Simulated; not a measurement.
CaP2H2O7: do the settings matter for the field gradients?

Cell: a COD entry, ions relaxed with PBE at fixed cell.

```cif
data_CaP2H2O7
_symmetry_space_group_name_H-M 'C2/c'
_symmetry_Int_Tables_number 15
_cell_length_a 7.3276
_cell_length_b 8.1282
_cell_length_c 9.7632
_cell_angle_alpha 90.000
_cell_angle_beta 101.239
_cell_angle_gamma 90.000
loop_
_atom_site_label
_atom_site_type_symbol
_atom_site_symmetry_multiplicity
_atom_site_Wyckoff_symbol
_atom_site_fract_x
_atom_site_fract_y
_atom_site_fract_z
Ca Ca 4 a 0.0000 0.0000 0.0000
H H 8 f 0.2879 0.2054 0.3484
P P 8 f 0.6647 0.8862 0.1889
O11 O 8 f 0.7570 0.0247 0.1236
O15 O 8 f 0.8087 0.8267 0.3249
O19 O 8 f 0.5909 0.7425 0.0999
O23 O 4 e 0.5000 0.9771 0.2500
```

One atom of each set is listed; the run and its k-mesh use a cell of 24 atoms with edges of 5.47, 5.47, 9.76 Å.

Reference run. Method: Kohn–Sham DFT, PBE, plane waves and PAW, scalar-relativistic, 420 eV cutoff, Γ-centred 4×4×3 k-points, Fermi–Dirac smearing 0.02 eV.

(1) The input is changed as follows: `total_charge`: not typed → -1. What happens to V_zz (10²¹ V/m²) and η?

Results:

(1) 

| site | V_zz reference | η reference | V_zz changed | η changed |
| --- | --- | --- | --- | --- |
| Ca | -3.31 | 0.96 | -3.30 | 0.97 |
| H | 2.09 | 0.13 | 2.10 | 0.12 |
| P | -5.44 | 0.80 | -5.39 | 0.80 |
| O11 | 8.68 | 0.39 | 8.40 | 0.39 |
| O15 | 10.75 | 0.98 | 10.62 | 0.97 |
| O19 | 8.46 | 0.04 | 8.13 | 0.03 |
| O23 | 12.69 | 0.54 | 12.61 | 0.52 |

The largest change of V_zz is on O19, from 8.46 to 8.13. In per cent, |V_zz| changes by 0 on Ca, +1 on H, -1 on P, -4 to -1 on O (all sites that start above 2). The changed cell holds a charge of -1 on a uniform background, so it isn't the neutral crystal. It has an odd number of electrons and no spin polarisation, so the extra carrier is shared by both spins and spread out, where a real one carries spin and can localise. At these positions, which the reference run relaxed to, the changed run has forces up to 0.4 eV/Å, so its atoms aren't at their own equilibrium. The gap no longer holds the Fermi energy in the changed run, so its gradients also hang on the k-mesh and the smearing.

Of two timed runs behind this (inputs of 24 atoms), the shorter took 28 s of wall time and the longer 2.1 min, on one thread of Intel Xeon 6975P-C (Granite Rapids). Launch command: `dft run input.yaml --threads 1 --pin off --max-ram 3072MiB --backend cpu --events-out ev --progress --plain --runs-dir out`. The hosts were shared, so the times are rough. The program was a development build.
